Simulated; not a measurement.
ScIn (P4/mmm); spiral at q = 0.

```xyz
2
Lattice="3.1949 0.0000 0.0000 0.0000 3.1949 0.0000 0.0000 0.0000 4.3797" Properties=species:S:1:pos:R:3 pbc="T T T"
Sc    0.0000    0.0000    0.0000
In    1.5975    1.5975    2.1899
```

The geometry is a structure from the Materials Project, held fixed and not relaxed.

Functional, mesh and filling: PBE, 9×9×7 k mesh, Fermi–Dirac smearing of 0.05 eV. LAPW is all-electron LAPW. Site moments are integrated in spheres about the atoms. Start moments (μB): Sc1 0.3.

Iteration by iteration:

| iteration | Harris–Foulkes energy less the last (meV) | density residual (eV) | ∫|m| (μB) |
| --- | --- | --- | --- |
| 1 | -128.746 | 1.3e-01 | 0.1762 |
| 2 | -18.734 | 7.0e-02 | 0.1887 |
| 3 | 7.561 | 3.1e-02 | 0.2063 |
| 4 | 11.542 | 8.5e-03 | 0.2258 |
| 5 | 10.969 | 2.2e-03 | 0.2437 |
| 6 | 7.269 | 1.9e-04 | 0.3006 |
| 7 | 3.822 | 1.1e-04 | 0.3543 |
| 8 | 1.589 | 5.6e-05 | 0.3906 |
| 9 | 0.618 | 6.2e-05 | 0.4168 |
| 10 | 0.187 | 5.3e-05 | 0.4327 |
| 11 | 0.148 | 1.9e-05 | 0.4347 |
| 12 | 0.011 | 4.1e-05 | 0.4441 |
| 13 | 0.000 | 3.0e-07 | 0.4510 |
| 14 | 0.000 | 3.0e-07 | 0.4504 |
| 15 | 0.000 | 1.1e-07 | 0.4503 |
| 16 | 0.000 | 1.3e-08 | 0.4503 |
| 17 | 0.000 | 1.9e-10 | 0.4502 |

Site moments (μB): Sc1 0.36, In2 0.01. Cell moment 0.44 μB in the turning frame.

The runs typed with the search for lower states off end where their start leads. None of this fixes the real material's magnetic order: only patterns that fit the cell were computed, at zero temperature, with a functional that can overstate moments.

Time and hardware: the run behind this (2 atoms in its input) took 1.9 min of wall time on 2 threads of Arm Neoverse V1, with a peak memory of 0.63 GiB. The command was `dft run input.yaml --threads 2 --pin off --max-ram 4096MiB --backend cpu --events-out ev --progress --plain --runs-dir out`. The host was shared with other jobs. The program was a development build.
